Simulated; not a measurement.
# HgS: which structure is lowest, part 2 of 4

Which of 2 starting structures gives the lowest energy for HgS? Each is relaxed alike.

DFT PBE, scalar-relativistic, plane waves, PAW. Earlier steps stand in the parts before.

### Step 5. Quick check of gap, pressure and forces (candidate B)

The input, input.yaml:

```yaml
crystal:
  lattice:
    - [4.4307081365, 0.0, 0.0]
    - [-2.2153540683, 3.837105803, 0.0]
    - [0.0, 0.0, 9.745591]
  atoms:
    - { symbol: Hg, position: [0.24155, 0.0, 0.66666667] }
    - { symbol: Hg, position: [0.75845, 0.75845, 0.0] }
    - { symbol: Hg, position: [0.0, 0.24155, 0.33333333] }
    - { symbol: S, position: [0.543488, 0.0, 0.16666667] }
    - { symbol: S, position: [0.456512, 0.456512, 0.5] }
    - { symbol: S, position: [0.0, 0.543488, 0.83333333] }
basis:
  ecutwfc: 420
kpoints:
  mp_grid: { grid: [6, 6, 2] }
hamiltonian:
  xc: pbe
scf:
  occupations: { method: gaussian, width: 0.1 }
  lower_state_search: "off"
output:
  forces: true
  stress: true
  eigenvalues: true
```

Command:

```console
$ dft run input.yaml --threads 1 --pin off --max-ram 2560MiB --backend cpu --events-out ev --progress --plain --runs-dir out
```

Output:

```text
Warning: RAYON_NUM_THREADS=1 ignored (pool sized by the plan → 1); use --threads N
Engine: dft, x86_64-unknown-linux-gnu
Pseudopotentials: kind: paw
Pseudopotential: Hg, paw, valence charge 20, recommended cutoff 420 eV (normal), Hg.paw
Pseudopotential: S, paw, valence charge 6, recommended cutoff 420 eV (normal), S.paw
Functional definition: PBE
  parameter kappa = 0.804
  parameter beta = 0.06672455060314922
  exchange = pbe_x(kappa = kappa, mu = beta*pi^2/3)
  correlation = pbe_c(beta = beta)
Crystal: 6 atoms, lattice volume = 165.686 Å³
Basis set: ecut = 420 eV, 3267 PW (Γ), exchange–correlation on 60×60×144 points (8 copies of the dense FFT grid, shifted against one another)
Bands: 47, of which v1, the nominal top of the filled ones, is band 39 counted from 1 (38 counted from 0)
Symmetry: 6 space group operations
Space group: P3221 (ITA 154), of the structure as read, at distance tolerance 5.5e-5 Å
k-points: 14 of 72 (time reversal used)
Non-local potential: Hg, projectors of the file, l = 0: 3, l = 1: 2, l = 2: 2, l = 3: 1
Non-local potential: S, projectors of the file, l = 0: 2, l = 1: 2, l = 2: 2
PAW form: soft (Blöchl's): semilocal exchange-correlation on the pseudo side does not see the compensation charge
PAW one-centre angular grid: Hg, 590 points (default); XC on 64 Gauss nodes
PAW one-centre angular grid: S, 110 points (default); XC on 64 Gauss nodes
Initial density: superposition of atomic densities (neutral atoms: chi_scale 0, normalization atom), corrected by the library's trained network
Initial wavefunctions: pseudopotential atomic-orbital guess
Functional: x = pbe(κ = 0.804, μ = 0.2195149727645171), c = pbe(β = 0.06672455060314922)
SCF iter   1: F=—  HF=-44147.459944 eV  |F-HF|=—  |Δ(HF+E_count)|=         —  Δρ=1.28e-3  dr2=2.43e-3  ethr=1.77e-3  ⟨swp⟩=7.6  Hψ=2716  notcnv=0
preconditioner: auto → Resta (q_TF=auto, 2.406 Å⁻¹)  ε∞=5.6  [insulator: Δε(μ)=1.702 eV  Ē_g=9.890 eV  σ=0.100 eV  W_gap=1.00  n_scr=36 (ndim 8)  ℏωp=21.2 eV  f_vac=0.078  D(μ)=0.00/eV (n_scr^D=0)  ε∞_Penn≈5.6]
SCF iter   2: F=—  HF=-44147.461060 eV  |F-HF|=—  |Δ(HF+E_count)|=   1.12e-3  Δρ=6.64e-4  dr2=3.50e-4  ethr=3.11e-6  ⟨swp⟩=2.1  Hψ=1165  notcnv=0
SCF iter   3: F=—  HF=-44147.461510 eV  |F-HF|=—  |Δ(HF+E_count)|=   4.50e-4  Δρ=2.28e-4  dr2=6.19e-5  ethr=4.49e-7  ⟨swp⟩=2.0  Hψ=800  notcnv=0
automatic band count: iteration 3 solves 46 bands in place of 47: the levels show a gap, and the empty bands left out lie too high to hold charge; the band table lists the bands solved (type scf.n_extra_bands for more)
SCF iter   4: F=—  HF=-44147.461705 eV  |F-HF|=—  |Δ(HF+E_count)|=   1.96e-4  Δρ=4.33e-5  dr2=3.31e-6  ethr=7.93e-8  ⟨swp⟩=2.0  Hψ=977  notcnv=0
SCF iter   5: F=—  HF=-44147.461710 eV  |F-HF|=—  |Δ(HF+E_count)|=   4.66e-6  Δρ=1.45e-5  dr2=4.59e-7  ethr=4.24e-9  ⟨swp⟩=2.0  Hψ=989  notcnv=0
SCF iter   6: F=-44147.461711 eV  HF=-44147.461711 eV  |F-HF|=2.11e-8  |Δ(HF+E_count)|=   5.65e-7  Δρ=3.53e-6  dr2=2.59e-8  ethr=1.28e-10  ⟨swp⟩=8.9  Hψ=2697  notcnv=0
SCF 1 converged in 6 iterations: F = -44147.461711 eV  dr2 = 2.59e-8
SCF converged after 6 iterations
Free energy (F): -44147.461711 eV
Harris-Foulkes:  -44147.461711 eV  (|F-HF|=2.11e-8)
Internal energy: -44147.461711 eV  (E = F + TS)
E sigma→0 (E₀):  -44147.461711 eV
Fermi energy:    7.336163 eV
--- Per-component energies (eV) ---
  E_band       = -1584.708041
  E_kinetic    = 2124.778249
  E_local      = -10643.180342  (includes V_loc(G=0)·N_el)
  E_nonlocal   = 303.189156
  E_hartree    = 4506.395120
  E_xc         = -949.233745
  E_vxc        = -1044.425209  (∫ρ·V_xc dr)
  E_paw        = -31633.430432  (= ΣΔE_a)
  E_vpaw       = -1337.863102  (= ΣTr[D̂ρ^β])
  E_aug_tail   = 0.002785  (compensation charges beyond the density's cutoff)
  E_ewald      = -7855.982503
  E_smearing   = -0.000000  (= −TS)
  E_closure    = 0.000000  (closes the sum)
  Σ components = -44147.461711   (vs F -44147.461711, Δ=0.00e0)
--- Forces (eV/Å), atoms counted from 1 ---
  atom   1  Hg    -0.02067566    -0.00000000    -0.00000000
  atom   2  Hg     0.01033783     0.01790565    -0.00000000
  atom   3  Hg     0.01033783    -0.01790565     0.00000000
  atom   4  S      0.13104805     0.00000000     0.00000000
  atom   5  S     -0.06552402    -0.11349094    -0.00000000
  atom   6  S     -0.06552402     0.11349094    -0.00000000
  max |Σ_I F_I| component: 8.33e-17 eV/Å
--- Stress (GPa, compression-positive) ---
       -0.390819      -0.000000       0.000000
       -0.000000      -0.390819       0.000000
        0.000000       0.000000      -0.688521
  P = ⅓ Tr σ = -0.4901 GPa (-4.901 kbar)
--- Band table (eV; the first three rows and the last of 14) ---
  k-point 0: bands = ["-107.4568", "-107.4568", "-107.4568", "-56.0421", "-56.0421", "-56.0408", "-55.8487", "-55.8484", "-55.8484", "-55.8350", "-55.8350", "-55.8347", "-6.1252", "-5.2827", "-5.2827", "-0.3323", "-0.3323", "0.1508", "0.1988", "0.1988", "0.4123", "0.5506", "0.6308", "0.6308", "0.8292", "0.8292", "0.8640", "0.8640", "0.9447", "0.9539", "2.8836", "2.8836", "4.8394", "4.9285", "5.2782", "5.2782", "6.3829", "6.4735", "6.4735", "8.1823", "9.9375", "9.9375", "11.1694", "11.1694", "12.0385", "13.0203"]
  k-point 1: bands = ["-107.4568", "-107.4568", "-107.4568", "-56.0425", "-56.0412", "-56.0412", "-55.8486", "-55.8486", "-55.8484", "-55.8352", "-55.8348", "-55.8348", "-5.8816", "-5.8816", "-4.8844", "-0.8461", "0.0355", "0.0355", "0.3888", "0.4211", "0.4343", "0.4343", "0.5801", "0.5801", "0.8181", "0.8230", "0.9011", "0.9011", "0.9308", "0.9308", "2.8385", "3.5819", "3.5819", "5.2612", "5.3499", "5.3499", "6.4197", "6.4852", "6.4852", "8.9604", "8.9604", "9.7232", "11.0331", "12.2365", "12.2365", "12.9294"]
  k-point 2: bands = ["-107.4568", "-107.4568", "-107.4568", "-56.0421", "-56.0421", "-56.0408", "-55.8487", "-55.8485", "-55.8485", "-55.8350", "-55.8350", "-55.8347", "-6.0457", "-5.2805", "-5.2547", "-0.3586", "-0.3384", "0.1816", "0.2298", "0.2787", "0.4224", "0.6067", "0.6482", "0.6562", "0.8266", "0.8328", "0.8564", "0.8842", "0.9472", "0.9674", "2.9163", "2.9579", "4.0279", "4.7664", "5.2010", "5.4353", "5.9977", "6.2245", "6.4198", "8.5453", "10.0499", "10.2839", "10.7930", "11.2758", "12.0261", "12.7301"]
  k-point 13: bands = ["-107.4568", "-107.4568", "-107.4568", "-56.0425", "-56.0413", "-56.0413", "-55.8487", "-55.8487", "-55.8485", "-55.8351", "-55.8349", "-55.8349", "-5.5750", "-5.5750", "-5.0209", "-0.7287", "0.1841", "0.1841", "0.4011", "0.5221", "0.5221", "0.5876", "0.6727", "0.6727", "0.8704", "0.8763", "0.9263", "0.9263", "1.0057", "1.0057", "2.9978", "2.9978", "3.0125", "4.4479", "4.4479", "4.7753", "5.1984", "5.1984", "5.9865", "9.5588", "9.9224", "9.9224", "11.3951", "11.3951", "11.6941", "12.6161"]
```

It took 7.5 s on 1 thread of Intel Xeon Platinum 8375C at 2.90GHz (Ice Lake), shared host; peak memory 0.43 GiB.

The probe gives pressure -0.5 GPa, largest force 0.13 eV/Å, gap on this mesh 1.70 eV. The gap decides the next run's mesh: 6×6×4 points and a smearing of 0.02 eV.

(Continued in part 3 of 4.)
